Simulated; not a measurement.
RbCl under changes of volume

One of the cells (30.488 Å³/atom); the others are scaled copies at fixed shape and fractional positions:

```
Rb Cl
1.0
     3.93597    0.00000    0.00000
     0.00000    3.93597    0.00000
     0.00000    0.00000    3.93597
Rb Cl
1 1
Cartesian
  0.0000 0.0000 0.0000
  1.9680 1.9680 1.9680
```

Measurements of this composition are mostly on another form, of space group No. 225.

| Item | Value |
| --- | --- |
| Program | unnamed code |
| Functional | HSE06 |
| Potentials or basis | built-in PAW |
| Cutoff | 420 eV (not typed: the program's choice for these potentials) |
| k mesh | 4 × 4 × 4 |
| Occupations | fermi-dirac, width 0.025 eV |
| Spin | spin-orbit coupling, no magnetisation |

```csv
volume (Å³/atom),energy over the lowest point (meV/atom),pressure (GPa),gap on the mesh (eV)
28.658,14.83,2.0,6.62
29.268,8.41,1.4,6.51
29.878,?,?,?
30.488,1.19,0.5,6.31
31.098,0.00,0.1,6.21
31.707,0.18,-0.2,6.12
32.317,1.59,-0.5,6.04
```

Question: What does the run at 29.878 Å³/atom give?

Answer: Energy over the lowest point 3.93 meV/atom; pressure 0.9 GPa; gap on the mesh 6.41 eV.

Worked out: A Birch-Murnaghan fit of order 3 (a polynomial in V^(-2/3)) to the other rows has its minimum at 31.31 Å³/atom with B0 = V·E''(V) = 17.8 GPa and B' = 4.9. It gives 3.93 meV/atom at 29.878 Å³/atom, against the run's 3.93, and -dE/dV = 0.9 GPa, against 0.9. A straight line through the other rows of the gap, of slope -4.86 eV per unit of ln V, gives 6.41 eV, against the run's 6.41.

Energies are extrapolated to zero smearing.

Caveats: the PAW data sets come from PBE, with cores solved anew for the run's functional, which leaves a small shift of forces and pressure; the thresholds are loose for stress.

A mesh can miss the band edges.

Run times: 7 timed runs behind this (HSE06 single point with spin-orbit coupling; inputs of 2 atoms) needed 38 to 48 s of wall time each (median 41 s), on one thread of Intel Xeon 6975P-C (Granite Rapids). Launch command: `dft run input.yaml --threads 1 --pin off --max-ram 2560MiB --backend cpu --events-out ev --progress --plain --runs-dir out`. The hosts were shared with other jobs. The program was a development build.
